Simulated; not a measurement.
Sr3Ti2O7: Electric field gradients

The cell is a COD entry, atoms as given.

```cif
data_Sr3Ti2O7
_symmetry_space_group_name_H-M 'I4/mmm'
_symmetry_Int_Tables_number 139
_cell_length_a 3.8990
_cell_length_b 3.8990
_cell_length_c 20.4000
_cell_angle_alpha 90.000
_cell_angle_beta 90.000
_cell_angle_gamma 90.000
loop_
_atom_site_label
_atom_site_type_symbol
_atom_site_symmetry_multiplicity
_atom_site_Wyckoff_symbol
_atom_site_fract_x
_atom_site_fract_y
_atom_site_fract_z
Sr1 Sr 2 b 0.0000 0.0000 0.5000
Sr2 Sr 4 e 0.0000 0.0000 0.3150
Ti Ti 4 e 0.0000 0.0000 0.0950
O6 O 2 a 0.0000 0.0000 0.0000
O7 O 4 e 0.0000 0.0000 0.1900
O9 O 8 g 0.0000 0.5000 0.0950
```

One atom of each set is listed; the run and its k-mesh use a cell of 12 atoms with edges of 10.57, 10.57, 10.57 Å.

Level of theory: DFT, PBE, plane waves and PAW, scalar-relativistic, 420 eV cutoff, Γ-centred 7×7×7 k-points, Fermi–Dirac smearing 0.02 eV.

C_Q = eQV_zz/h, which is 24.18 MHz for Q = 1 b and V_zz = 10²¹ V/m²; η = (V_xx − V_yy)/V_zz.

⁸⁷Sr: I = 9/2, Q = 305.0 mb; 47Ti: I = 5/2, Q = 302.0 mb; ¹⁷O: I = 5/2, Q = -25.58 mb. Q values from Pyykkö, Mol. Phys. 116, 1328 (2018).

```
site  atoms                                           first shell  V_zz (10²¹ V/m²)     η  C_Q (MHz)
 Sr1      1                                   12 O at 2.75–2.76 Å              0.48  0.00       3.54
 Sr2      2                                    9 O at 2.55–2.76 Å             -3.10  0.00      -22.8
  Ti      2                                    6 O at 1.94–1.95 Å             -1.77  0.00      -12.9
  O6      1       2 Ti at 1.94 Å, angle 180°; also 4 Sr at 2.76 Å              0.53  0.00     -0.326
  O7      2              1 Ti at 1.94 Å; also 5 Sr at 2.55–2.76 Å             -0.58  0.00      0.358
  O9      4  2 Ti at 1.95 Å, angle 180°; also 4 Sr at 2.68–2.75 Å              1.15  0.84     -0.713
```

An axis of threefold or higher order runs through Sr1, Sr2, Ti, O6 and O7, so V_zz lies along it and η is zero.

At this cell the principal stresses reach 6 GPa in size with PBE, which can matter for small gradients. The largest force is 1.1 eV/Å, so the atoms aren't at the calculated equilibrium and relaxing them would move these values. Without spin–orbit coupling (the program notes it for Sr) the gradients can shift by some per cent, and by up to a factor of two, as the program warns.

Timing: the run behind this (12 atoms in its input) needed 35 s of wall time on one thread of Intel Xeon Platinum 8259CL (Skylake/Cascade Lake). Launch command: `dft run input.yaml --threads 1 --pin off --max-ram 2560MiB --backend cpu --events-out ev --progress --plain --runs-dir out`. The host was shared, and the program was a development build.
